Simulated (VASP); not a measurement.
# GeSe (Fm-3m) in VASP: a series of runs

Aim: see how the results for GeSe move with the level of theory and the settings. Levels: PBE, PBEsol. Tasks: single point.

Everything below comes from runs of VASP 6.6.1. Logs are shortened: lines on timing, memory, paths and dates and some standing lists are left out, and cuts for length are marked.

**1. The crystal as given**

Symmetry: Fm-3m, No. 225, cubic system. The conventional cell has a = 5.617 Å, b = 5.617 Å, c = 5.617 Å, α = 90.00°, β = 90.00°, γ = 90.00°. Se (site symmetry m-3m) is surrounded by 6 Ge at 2.81 Å. Around Ge (site symmetry m-3m) lie 6 Se at 2.81 Å.

Measurements of this composition are mostly on another form, of space group No. 62.

**2. Single point, PBE (grid = ENCUT=350 dk=0.9 cell=2x2x1 ISMEAR=0 SIGMA=0.05 LREAL=Auto EDIFF=1e-06)**

INCAR reads:

```
PREC = Accurate
ENCUT = 350
EDIFF = 1E-6
ISMEAR = 0
SIGMA = 0.05
LREAL = Auto
LASPH = True
NELM = 120
ALGO = Fast
ISIF = 2
LWAVE = False
LCHARG = False
GGA = PE
NBANDS = 48
```

KPOINTS reads:

```
Automatic mesh
0
Gamma
  3 3 3
```

POSCAR reads:

```
GeSe
1.0
    0.0000000000      5.6169073104      5.6169073104
    5.6169073104      0.0000000000      5.6169073104
    2.8084536552      2.8084536552      0.0000000000
Ge Se
4 4
Direct
    0.2500000000      0.2500000000      0.5000000000
    0.0000000000      0.0000000000      0.0000000000
    0.5000000000      0.0000000000      0.0000000000
    0.5000000000      0.5000000000      0.0000000000
    0.2500000000      0.7500000000      0.5000000000
    0.7500000000      0.2500000000      0.5000000000
    0.7500000000      0.7500000000      0.5000000000
    0.0000000000      0.5000000000      0.0000000000
```

Potentials or basis: VASP PAW PBE potentials, release 64 (Ge_d, Se).

The run is started by

```bash
cat potpaw_PBE.64/Ge_d/POTCAR potpaw_PBE.64/Se/POTCAR > POTCAR
mpirun -np 1 vasp_std > vasp.out
```

OUTCAR:

```text
PREC = Accurate
   ENCUT = 350
   EDIFF = 1E-6
   ISMEAR = 0
   LREAL = Auto
   LASPH = True
   NELM = 120
   ISIF = 2
   GGA = PE

 Found      8 irreducible k-points:

 Following reciprocal coordinates:
            Coordinates               Weight
  0.000000  0.000000  0.000000      1.000000
  0.333333  0.000000  0.000000      4.000000
  0.333333  0.333333  0.000000      2.000000
 -0.333333  0.333333  0.000000      2.000000
  0.000000  0.000000  0.333333      4.000000
  0.333333  0.000000  0.333333      8.000000
   k-points           NKPTS =      8   k-points in BZ     NKDIM =      8   number of bands    NBANDS=     48
   number of dos      NEDOS =    301   number of ions     NIONS =      8
   total plane-waves  NPLWV =  55296
   dimension x,y,z NGX =    48 NGY =   48 NGZ =   24
   dimension x,y,z NGXF=    96 NGYF=   96 NGZF=   48
   ions per type =               4   4
   NGX,Y,Z   is equivalent  to a cutoff of  10.05, 10.05, 10.05 a.u.
   NGXF,Y,Z  is equivalent  to a cutoff of  20.09, 20.09, 20.09 a.u.
 SYSTEM =  unknown system
   PREC   = accura    normal or accurate (medium, high low for compatibility)
   ISTART =      0    job   : 0-new  1-cont  2-samecut
   ICHARG =      2    charge: 1-file 2-atom 10-const
   ISPIN  =      1    spin polarized calculation?
   LNONCOLLINEAR =      F non collinear calculations
   LSORBIT =      F    spin-orbit coupling
   LASPH  =      T    aspherical Exc in radial PAW
   ENCUT  =  350.0 eV  25.72 Ry    5.07 a.u.  12.12 12.12  6.06*2*pi/ulx,y,z
   NELM   =    120;   NELMIN=  2; NELMDL= -5     # of ELM steps
   EDIFF  = 0.1E-05   stopping-criterion for ELM
   LREAL  =      T    real-space projection
   EDIFFG = 0.1E-04   stopping-criterion for IOM
   NSW    =      0    number of steps for IOM
   IBRION =     -1    ionic relax: 0-MD 1-quasi-New 2-CG
   NFREE  =      0    steps in history (QN), initial steepest desc. (CG)
   ISIF   =      2    stress and relaxation
   ISYM   =      2    0-nonsym 1-usesym 2-fastsym
   POTIM  = 0.5000    time-step for ionic-motion
   TEBEG  =    0.0;   TEEND  =   0.0 temperature during run
   PSTRESS=    0.0 pullay stress
   NELECT =      80.0000    total number of electrons
   NUPDOWN=      -1.0000    fix difference up-down
   EMIN   =  10.00;   EMAX   =-10.00  energy-range for DOS
   EFERMI =   0.00;   METHOD = LEGACY
   ISMEAR =     0;   SIGMA  =   0.05  broadening in eV -4-tet -1-fermi 0-gaus
   EFERMI_NEDOS =   21; number of points for ismear=-14 and -15
   IALGO  =     68    algorithm
   IMIX   =      4    mixing-type and parameters
     AMIX     =   0.40;   BMIX     =  1.00
     AMIX_MAG =   1.60;   BMIX_MAG =  1.00
  volume/ion in A,a.u.               =      22.15       149.49
  Fermi-wavevector in a.u.,A,eV,Ry     =   1.255859  2.373230 21.458864  1.577182
  Thomas-Fermi vector in A             =   2.389595
   LORBIT       =      0    0 simple, 1 ext, 2 COOP (PROOUT), +10 PAW based schemes
   GGA     = PE    functional components
   LHFCALC =     F    Hartree Fock is set to
   AEXX    =    0.0000 exact exchange contribution
   IVDW    =     0    specifies the selected vdW correction
   LEPSILON=     F    determine dielectric tensor
   LRPA    =     F    only Hartree local field effects (RPA)
 non-spin polarized calculation
 RMM-DIIS sequential band-by-band and
 Gauss-broadening in eV      SIGMA  =   0.05
  energy-cutoff  :      350.00
  volume of cell :      177.21
 maximum number of plane-waves:      2646
   NGX = 25   NGY = 25   NGZ = 13

 number of electron      79.9999843 magnetization

 Free energy of the ion-electron system (eV)
  ---------------------------------------------------
  ext. energy  EPLUGINS =         0.00000000
  ---------------------------------------------------
  free energy    TOTEN  =       -32.12372452 eV

  energy without entropy =      -32.12372407  energy(sigma->0) =      -32.12372429

 E-fermi :   5.0556     XC(G=0): -10.1745

 val. band max:        4.9045815463   @ k =   0.3333   0.3333   0.0000
 cond. band min:       5.2066103475   @ k =   0.3333   0.3333   0.0000
 fundamental gap:      0.3020288012
 Fermi energy:         5.0555957737

 k-point     1 :       0.0000    0.0000    0.0000
  band No.  band energies     occupation
      1     -19.8878      2.00000
      2     -19.8850      2.00000
      3     -19.8848      2.00000
      4     -19.8811      2.00000
      5     -19.8808      2.00000
      6     -19.8776      2.00000
[... 40 lines left out ...]
     47       8.0401      0.00000
     48       8.7496      0.00000

 k-point     2 :       0.3333    0.0000    0.0000
  band No.  band energies     occupation
      1     -19.8877      2.00000
      2     -19.8849      2.00000
      3     -19.8838      2.00000
      4     -19.8817      2.00000
      5     -19.8802      2.00000
      6     -19.8785      2.00000
[... 40 lines left out ...]
     47       8.1458      0.00000
     48       8.1702      0.00000

 k-point     3 :       0.3333    0.3333    0.0000
  band No.  band energies     occupation
      1     -19.8876      2.00000
      2     -19.8850      2.00000
      3     -19.8845      2.00000
      4     -19.8811      2.00000
      5     -19.8810      2.00000
      6     -19.8777      2.00000
[... 40 lines left out ...]
     47       8.5173      0.00000
     48       9.4900      0.00000

 k-point     4 :      -0.3333    0.3333    0.0000
  band No.  band energies     occupation
      1     -19.8876      2.00000
      2     -19.8850      2.00000
      3     -19.8834      2.00000
      4     -19.8820      2.00000
      5     -19.8802      2.00000
      6     -19.8786      2.00000
[... 40 lines left out ...]
     47       8.5813      0.00000
     48       8.6243      0.00000

 k-point     5 :       0.0000    0.0000    0.3333
  band No.  band energies     occupation
      1     -19.8896      2.00000
      2     -19.8853      2.00000
      3     -19.8836      2.00000
      4     -19.8804      2.00000
      5     -19.8778      2.00000
      6     -19.8740      2.00000
[... 40 lines left out ...]
     47       8.7700      0.00000
     48       9.1398      0.00000

 k-point     6 :       0.3333    0.0000    0.3333
  band No.  band energies     occupation
      1     -19.8878      2.00000
      2     -19.8860      2.00000
      3     -19.8845      2.00000
      4     -19.8806      2.00000
      5     -19.8768      2.00000
      6     -19.8749      2.00000
[... 40 lines left out ...]
     47       8.6355      0.00000
     48       9.1087      0.00000

 [... further k-points ...]

------------------------ aborting loop because EDIFF is reached ----------------------------------------

  FORCE on cell =-STRESS in cart. coord.  units (eV):
  Direction    XX          YY          ZZ          XY          YZ          ZX
  --------------------------------------------------------------------------------------
  -------------------------------------------------------------------------------------
  Total        0.0215921      0.0215921     -0.5731793      0.6040040      0.0000000     -0.0000000
  in kB        0.1952154      0.1952154     -5.1821418      5.4608293      0.0000000     -0.0000000
  external PRESSURE =      -1.5972370 kB  Pullay stress =       0.0000000 kB

 VOLUME and BASIS-vectors are now :
 -----------------------------------------------------------------------------
  energy-cutoff  :      350.00
  volume of cell :      177.21
      direct lattice vectors                 reciprocal lattice vectors
     0.000000000  5.616907310  5.616907310    -0.089016958  0.089016958  0.089016958
     5.616907310  0.000000000  5.616907310     0.089016958 -0.089016958  0.089016958
     2.808453655  2.808453655  0.000000000     0.178033915  0.178033915 -0.178033915

 POSITION                                       TOTAL-FORCE (eV/Angst)
 -----------------------------------------------------------------------------------
      2.80845      2.80845      2.80845         0.693428     -0.693428      0.000000
      0.00000      0.00000      0.00000        -0.101148      0.101148      0.227762
      0.00000      2.80845      2.80845        -0.543142      0.543142      0.000000
      2.80845      2.80845      5.61691        -0.101148      0.101148     -0.227762
      5.61691      2.80845      5.61691         0.217485     -0.217485      0.160110
      2.80845      5.61691      5.61691         0.217485     -0.217485     -0.160110
      5.61691      5.61691      8.42536         0.939562     -0.939562      0.000000
      2.80845      0.00000      2.80845        -1.322522      1.322522      0.000000
 -----------------------------------------------------------------------------------
    total drift:                                0.000055     -0.000055      0.000000

  FREE ENERGIE OF THE ION-ELECTRON SYSTEM (eV)
  ---------------------------------------------------
  free  energy   TOTEN  =       -32.1237245218 eV

  energy  without entropy=      -32.1237240653  energy(sigma->0) =      -32.12372429
```

It took 70 s on 1 thread of Intel Xeon Platinum 8488C (Sapphire Rapids), shared host; peak memory 0.23 GiB.

These settings aren't checked as converged: the numbers below hold their error.

What came out:

| Quantity | Value |
| --- | --- |
| Free energy | -32.1237 eV |
| Largest force | 1.870 eV/Å |
| Band gap on the k mesh | 0.30 eV, direct |

Caveat: the k mesh is coarse (spacing up to 0.65 Å⁻¹), so the values aren't converged; the cutoff is under 1.25 times the usual one of these potentials, so pressure, stress and relaxed cells hold a basis-set (Pulay) error.

**3. Single point, PBE (grid = ENCUT=350 dk=0.9 cell=3x3x3 ISMEAR=0 SIGMA=0.05 LREAL=Auto EDIFF=1e-06)**

INCAR reads:

```
SYSTEM = GeSe
PREC = Accurate
ENCUT = 350
EDIFF = 1E-6
ISMEAR = 0
SIGMA = 0.05
LREAL = Auto
LASPH = .True.
NELM = 120
ALGO = Fast
ISIF = 2
LWAVE = .False.
LCHARG = .False.
GGA = PE
NBANDS = 288
```

KPOINTS reads:

```
Automatic mesh
0
Gamma
  1 1 1
  0 0 0
```

POSCAR reads:

```
GeSe
1.0
    0.0000000000      8.4253609656      8.4253609656
    8.4253609656      0.0000000000      8.4253609656
    8.4253609656      8.4253609656      0.0000000000
Se Ge
27 27
Direct
    0.1666666667      0.1666666667      0.1666666667
    0.1666666667      0.1666666667      0.5000000000
    0.1666666667      0.1666666667      0.8333333333
    0.1666666667      0.5000000000      0.1666666667
    0.1666666667      0.5000000000      0.5000000000
    0.1666666667      0.5000000000      0.8333333333
    0.1666666667      0.8333333333      0.1666666667
    0.1666666667      0.8333333333      0.5000000000
    0.1666666667      0.8333333333      0.8333333333
    0.5000000000      0.1666666667      0.1666666667
    0.5000000000      0.1666666667      0.5000000000
    0.5000000000      0.1666666667      0.8333333333
    0.5000000000      0.5000000000      0.1666666667
    0.5000000000      0.5000000000      0.5000000000
    0.5000000000      0.5000000000      0.8333333333
    0.5000000000      0.8333333333      0.1666666667
    0.5000000000      0.8333333333      0.5000000000
    0.5000000000      0.8333333333      0.8333333333
    0.8333333333      0.1666666667      0.1666666667
    0.8333333333      0.1666666667      0.5000000000
    0.8333333333      0.1666666667      0.8333333333
    0.8333333333      0.5000000000      0.1666666667
    0.8333333333      0.5000000000      0.5000000000
    0.8333333333      0.5000000000      0.8333333333
    0.8333333333      0.8333333333      0.1666666667
    0.8333333333      0.8333333333      0.5000000000
    0.8333333333      0.8333333333      0.8333333333
    0.0000000000      0.0000000000      0.0000000000
    0.0000000000      0.0000000000      0.3333333333
    0.0000000000      0.0000000000      0.6666666667
    0.0000000000      0.3333333333      0.0000000000
    0.0000000000      0.3333333333      0.3333333333
    0.0000000000      0.3333333333      0.6666666667
    0.0000000000      0.6666666667      0.0000000000
    0.0000000000      0.6666666667      0.3333333333
    0.0000000000      0.6666666667      0.6666666667
    0.3333333333      0.0000000000      0.0000000000
    0.3333333333      0.0000000000      0.3333333333
    0.3333333333      0.0000000000      0.6666666667
    0.3333333333      0.3333333333      0.0000000000
    0.3333333333      0.3333333333      0.3333333333
    0.3333333333      0.3333333333      0.6666666667
    0.3333333333      0.6666666667      0.0000000000
    0.3333333333      0.6666666667      0.3333333333
    0.3333333333      0.6666666667      0.6666666667
    0.6666666667      0.0000000000      0.0000000000
    0.6666666667      0.0000000000      0.3333333333
    0.6666666667      0.0000000000      0.6666666667
    0.6666666667      0.3333333333      0.0000000000
    0.6666666667      0.3333333333      0.3333333333
    0.6666666667      0.3333333333      0.6666666667
    0.6666666667      0.6666666667      0.0000000000
    0.6666666667      0.6666666667      0.3333333333
    0.6666666667      0.6666666667      0.6666666667
```

Potentials or basis: VASP PAW PBE potentials, release 64 (Se, Ge_d).

The run is started by

```bash
cat potpaw_PBE.64/Se/POTCAR potpaw_PBE.64/Ge_d/POTCAR > POTCAR
mpirun -np 1 vasp_std > vasp.out
```

Wall time 13 min (1 thread of Intel Xeon 6975P-C (Granite Rapids), shared host); peak memory 1.1 GiB.

The run converged, but some of its settings lie outside the range that counts as converged, so its numbers aren't taken as properties of the crystal.

Results:

```
Free energy : -231.3894 eV
```

Caveat: the k mesh is coarse (spacing up to 0.65 Å⁻¹), so the values aren't converged; the cutoff is under 1.25 times the usual one of these potentials, so pressure, stress and relaxed cells hold a basis-set (Pulay) error; this odd mesh misses L, where the gap lies, so gap, dielectric constants and Born charges aren't listed.

**4. Single point, PBEsol**

INCAR reads:

```
PREC = Accurate ; ENCUT = 500
EDIFF = 1E-6 ; ISMEAR = 0
SIGMA = 0.02 ; LREAL = False
LASPH = True ; NELM = 60
ALGO = Fast ; ISIF = 2
LWAVE = False ; LCHARG = False
GGA = PS ; NBANDS = 12
```

KPOINTS reads:

```
Automatic mesh
0
Gamma
  8 8 8
```

POSCAR reads:

```
GeSe
1.0
    0.0000000000      2.8084536552      2.8084536552
    2.8084536552      0.0000000000      2.8084536552
    2.8084536552      2.8084536552      0.0000000000
Se Ge
1 1
Direct
    0.5000000000      0.5000000000      0.5000000000
    0.0000000000      0.0000000000      0.0000000000
```

Potentials or basis: VASP PAW PBE potentials, release 64 (Se, Ge).

The run is started by

```bash
cat potpaw_PBE.64/Se/POTCAR potpaw_PBE.64/Ge/POTCAR > POTCAR
mpirun -np 1 vasp_std > vasp.out
```

Wall time 27 s (1 thread of AMD EPYC, shared host); peak memory 0.13 GiB.

It converged, with:

- Free energy: -9.2531 eV
- Pressure: -1.7 GPa
- Band gap on the k mesh: 0.21 eV, direct

Levels at points of the mesh, in eV from the valence-band top:
```
           k point  band 1  band 2  band 3  band 4  band 5  band 6  band 7  band 8  band 9  band 10
(0.00, 0.00, 0.00)  -14.89   -5.44   -2.27   -2.27   -2.27    4.11    4.11    4.11    5.93     5.93
(0.50, 0.00, 0.00)  -13.40   -9.49   -2.03   -2.03    0.00    0.21    0.65    0.65    9.27    10.81
(0.50, 0.50, 0.00)  -13.10   -7.29   -6.39   -4.15   -4.15    2.73    5.67    5.67    6.98    10.76
```

Caveat: the PAW data sets were made with another functional, which shifts forces and pressure a little. A k mesh can miss the band edges.

**5. Single point, PBEsol**

run.py reads:

```python
from ase import Atoms
from ase.calculators.vasp import Vasp
from ase.dft.bandgap import bandgap

atoms = Atoms(
    ['Se', 'Ge'],
    cell=[[0.0, 2.8084536552, 2.8084536552], [2.8084536552, 0.0, 2.8084536552], [2.8084536552, 2.8084536552, 0.0]],
    scaled_positions=[[0.5, 0.5, 0.5], [0.0, 0.0, 0.0]],
    pbc=True,
)
calc = Vasp(
    directory='calc',
    xc='pbesol',
    pp='PBE',
    setups='minimal',
    prec='Accurate',
    encut=500,
    ediff=1e-06,
    ismear=0,
    sigma=0.02,
    lreal=False,
    lasph=True,
    nelm=60,
    algo='Normal',
    isif=2,
    lwave=False,
    lcharg=False,
    kpts=[8, 8, 8],
    gamma=True,
)
atoms.calc = calc

print('energy (eV):', atoms.get_potential_energy())
print('free energy (eV):', atoms.get_potential_energy(force_consistent=True))
print('forces (eV/A):')
print(atoms.get_forces())
print('stress (eV/A^3, Voigt):', atoms.get_stress())
print('Fermi level (eV):', calc.get_fermi_level())
gap, top, bottom = bandgap(calc)
print('band gap (eV):', gap, 'from (spin, k, band)', top, 'to', bottom)
```

The run is started by

```bash
python run.py
```

It took 27 s on 1 thread of AMD EPYC, shared host; peak memory 0.14 GiB.

It converged, with:

```yaml
Free_energy: -9.2531 eV
Pressure: -1.7 GPa
Band_gap_on_the_k_mesh: 0.21 eV, direct
```

Levels at points of the mesh, in eV from the valence-band top:
| k point | band 3 | band 4 | band 5 | band 6 | band 7 | band 8 |
| --- | --- | --- | --- | --- | --- | --- |
| (0.00, 0.00, 0.00) | -2.27 | -2.27 | -2.27 | 4.11 | 4.11 | 4.11 |
| (0.50, 0.00, 0.00) | -2.03 | -2.03 | 0.00 | 0.21 | 0.65 | 0.65 |
| (0.50, 0.50, 0.00) | -6.39 | -4.15 | -4.15 | 2.73 | 5.67 | 5.67 |

Caveat: the PAW data sets were made with another functional, which shifts forces and pressure a little. A k mesh can miss the band edges.

**6. The reference run**

An earlier run on the cell as given: functional PBE; potentials or basis VASP PAW PBE potentials, release 64 (Se, Ge_d); cutoff 520 eV; k mesh 8 × 8 × 8; occupations fermi-dirac, width 0.05 eV; no spin polarisation.

* Pressure: 1.5 GPa
* Band gap on the k mesh: 0.14 eV, direct
